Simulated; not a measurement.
The system is EuCo2As2.

```xyz
5
Lattice="-2.0119 2.0119 5.2085 2.0119 -2.0119 5.2085 2.0119 2.0119 -5.2085" Properties=species:S:1:pos:R:3 pbc="T T T"
Eu    0.0000    0.0000    0.0000
As    0.0000    0.0000    6.6661
As    0.0000    0.0000    3.7508
Co    2.0119    0.0000    2.6042
Co    0.0000    2.0119    2.6042
```

The cell is a database's computed one.

Base run:

```yaml
Program: an electronic-structure code
Functional: PBEsol
Potentials_or_basis: built-in PAW
Cutoff: "420 eV (not typed: the program's choice for these potentials)"
k_mesh: 9 × 9 × 9
Occupations: fermi-dirac, width 0.05 eV
Spin: no spin polarisation
```

Its results: band gap on the k mesh none (metal or under the smearing width); pressure -8.2 GPa; largest force 0.389 eV/Å.

Task: The run is repeated on the same cell with these changes: spin from no spin polarisation to collinear spin, random start. What comes out?

Result: Band gap on the k mesh none (metal or under the smearing width); pressure -4.0 GPa; net moment -5.36 μB per cell; site moments Eu -6.66; As +0.02; Co +0.71 μB; largest force 0.187 eV/Å.

Caveats: without U or exact exchange the f levels are misplaced, which can close gaps and shift moments and volumes; the PAW data sets come from PBE, with cores solved anew for the run's functional, which leaves a small shift of forces and pressure; spin-orbit coupling is left out, which moves the levels of the heavy elements (some runs).

Of two timed runs behind this (PBEsol single point; inputs of 5 atoms), the shorter needed 13 s of wall time and the longer 76 s, on 2 threads of Arm Neoverse V2. Launch command: `dft run input.yaml --threads 2 --pin off --max-ram 5632MiB --backend cpu --events-out ev --progress --plain --runs-dir out`. The hosts were shared, and the program was a development build.
